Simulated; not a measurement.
The system is Fe.

```
CELL_PARAMETERS angstrom
-1.44300 1.44300 1.44300
1.44300 -1.44300 1.44300
1.44300 1.44300 -1.44300
ATOMIC_POSITIONS crystal
Fe 0.00000 0.00000 0.00000
```

The cell isn't the ideal one: strain_z_fixed_volume = 0.

Base run:

- Program: an electronic-structure code
- Functional: PBEsol
- Potentials or basis: all-electron LAPW, scalar-relativistic
- Cutoff: 303 eV (chosen from the basis error)
- Basis error allowed: 0.001 eV/atom
- k mesh: 13 × 13 × 13
- Occupations: fermi-dirac, width 0.05 eV
- Spin: collinear spin, ferromagnetic start
- Starting moments: [3.0] μB

Its results: pressure -18.1 GPa; net moment 2.25 μB per cell; site moments Fe +2.31 μB.

Problem. The run is repeated on the same cell with these changes: functional from PBEsol to r2SCAN. What comes out?

Solution. Pressure -4.0 GPa; net moment 2.65 μB per cell; site moments Fe +2.80 μB.

Wall-clock times: PBEsol single point, 6 s; r2SCAN band structure, 15 s. They ran on 2 threads of Arm Neoverse V2. This isn't a like-for-like benchmark. The hosts were shared with other jobs. The program was a development build.
